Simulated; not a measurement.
## InRh under changes of volume

One of the cells (16.323 Å³/atom); the others are scaled copies at fixed shape and fractional positions:

```
In Rh
1.0
     3.19600    0.00000    0.00000
     0.00000    3.19600    0.00000
     0.00000    0.00000    3.19600
In Rh
1 1
Cartesian
  1.5980 1.5980 1.5980
  0.0000 0.0000 0.0000
```

```yaml
Program: an electronic-structure code
Functional: PBEsol
Potentials_or_basis: built-in PAW
Cutoff: "420 eV (not typed: the program's choice for these potentials)"
k_mesh: 8 × 8 × 8
Occupations: fermi-dirac, width 0.05 eV
Spin: no spin polarisation
```

| volume (Å³/atom) | energy over the lowest point (meV/atom) | pressure (GPa) |
| --- | --- | --- |
| 15.343 | 27.88 | 11.1 |
| 15.670 | 10.15 | 6.5 |
| 15.996 | 1.20 | 2.4 |
| 16.323 | 0.00 | -1.2 |
| 16.649 | 5.72 | -4.3 |
| 16.976 | 17.52 | -7.1 |
| 17.302 | ? | ? |

Task: What does the run at 17.302 Å³/atom give?

Result: Energy over the lowest point 34.64 meV/atom; pressure -9.6 GPa.

Worked out: A Birch-Murnaghan fit of order 3 (a polynomial in V^(-2/3)) to the other rows has its minimum at 16.21 Å³/atom with B0 = V·E''(V) = 175 GPa and B' = 5.0. It gives 34.71 meV/atom at 17.302 Å³/atom, against the run's 34.64, and -dE/dV = -9.7 GPa, against -9.6.

Energies are extrapolated to zero smearing.

Caveats: the PAW data sets come from PBE, with cores solved anew for the run's functional, which leaves a small shift of forces and pressure.

Time and hardware: 7 timed runs behind this (PBEsol single point; inputs of 2 atoms) took 3 to 5.5 s of wall time each (median 4 s), on 2 threads of Intel Xeon at 2.5 GHz (Skylake/Cascade Lake). Launch command: `dft run input.yaml --threads 2 --pin off --max-ram 5632MiB --backend cpu --events-out ev --progress --plain --runs-dir out`. The hosts were shared, so the times are rough. The program was a development build.
